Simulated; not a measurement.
# Convergence of TlF with the plane-wave cutoff

Computed with DFT PBEsol, scalar-relativistic, plane waves, PAW.

```cif
data_structure
_symmetry_space_group_name_H-M 'P 1'
_symmetry_Int_Tables_number 1
_cell_length_a 4.0974
_cell_length_b 4.0117
_cell_length_c 3.7245
_cell_angle_alpha 64.279
_cell_angle_beta 60.802
_cell_angle_gamma 56.164
_cell_volume 43.26
loop_
_atom_site_label
_atom_site_type_symbol
_atom_site_fract_x
_atom_site_fract_y
_atom_site_fract_z
_atom_site_occupancy
Tl1 Tl 0.94133 0.01283 0.03406 1
F1 F 0.47483 0.52972 0.52367 1
```

| Property | Result |
| --- | --- |
| Γ-centred k-mesh | 8×8×8 |
| occupation rule | Gaussian smearing, 0.02 eV |
| spin treatment | unpolarised |
| valence charge of the PAW sets | Tl 13, F 7 |

The atoms stay fixed while the plane-wave cutoff is varied. ΔE is the energy extrapolated to zero smearing, less that of the reference run (600 eV). The cell was strained and its atoms displaced at random, so that forces don't vanish. Spin–orbit coupling is left out. Pressure is positive in compression and holds a correction for the finite cutoff (Pulay stress).

(1) One run gave ΔE = 1771 meV/atom and P = 1.54 GPa. Which plane-wave cutoff did it use, of 200, 250, 300, 350, 420?

Answers

(1) 250 eV. All runs:

```csv
cutoff (eV),ΔE (meV/atom),P (GPa),largest change of a force component (eV/Å),gap on mesh (eV),plane waves at Γ
200,7663,-1.09,0.320,2.008,287
250,1771,1.54,0.086,1.858,389
300,354,0.75,0.021,1.804,523
350,61.9,0.82,0.005,1.799,639
420,3.45,0.89,0.000,1.795,843
600,0.00,0.89,0.000,1.794,1443
```

Cost: 6 timed runs behind this (PBEsol single point; inputs of 2 atoms) took 1.4 to 4.8 s of wall time each (median 2 s), on 2 threads (processor not recorded). The program was a development build.
